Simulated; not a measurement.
Settings and field gradients in K3NaSe2O8

Cell: a computed structure from the Materials Project (it need not be an observed phase), atoms as given.

```cif
data_K3NaSe2O8
_symmetry_space_group_name_H-M 'P-3m1'
_symmetry_Int_Tables_number 164
_cell_length_a 5.8141
_cell_length_b 5.8141
_cell_length_c 7.4564
_cell_angle_alpha 90.000
_cell_angle_beta 90.000
_cell_angle_gamma 120.000
loop_
_atom_site_label
_atom_site_type_symbol
_atom_site_symmetry_multiplicity
_atom_site_Wyckoff_symbol
_atom_site_fract_x
_atom_site_fract_y
_atom_site_fract_z
K1 K 1 b 0.0000 0.0000 0.5000
K2 K 2 d 0.6667 0.3333 0.1612
Na Na 1 a 0.0000 0.0000 0.0000
Se Se 2 d 0.6667 0.3333 0.7214
O7 O 6 i 0.3593 0.1797 0.8024
O13 O 2 d 0.3333 0.6667 0.4979
```

One atom of each set is listed.

Reference run. Method: Kohn–Sham DFT, PBE, plane waves and PAW, scalar-relativistic, 420 eV cutoff, Γ-centred 5×5×4 k-points, Fermi–Dirac smearing 0.02 eV.

It gives V_zz (10²¹ V/m²) O13 17.24 (η 0.00), Se -2.53 (η 0.00), K1 -1.76 (η 0.00), among others. Each of these runs changes the input as listed (caps on SCF iterations aside):

A. hamiltonian.pseudopotentials: {kind: paw} → {kind: nc, accuracy: standard}
B. basis.ecutwfc: not typed → 30

(1) Which of these changes matter for the gradients?

## Answers

(1) 

```json
{"run": "A", "O13 V_zz (η)": "–", "Se V_zz (η)": "–", "K1 V_zz (η)": "–", "largest change of a gradient tensor, all atoms": "–", "note": "refused: output.efg without hamiltonian.pseudopotentials.kind: paw|paw_fr|all_electron or hamiltonian.pseudopotentials.kind: all_electron — the all-electron EFG reconstruction …"}
{"run": "B", "O13 V_zz (η)": "9.26 (0.00)", "Se V_zz (η)": "6.77 (0.00)", "K1 V_zz (η)": "-5.41 (0.00)", "largest change of a gradient tensor, all atoms": "9.30", "note": "converged; cutoff below the recommended one; no gap left"}
```

Run B moves a gradient tensor by up to 9.30, on Se (V_zz from -2.53 to 6.77). Run B holds a cutoff far too low, so its numbers aren't properties of the crystal.

On the reference run: The largest force is 0.3 eV/Å, so the atoms aren't at the calculated equilibrium and relaxing them would move these values.
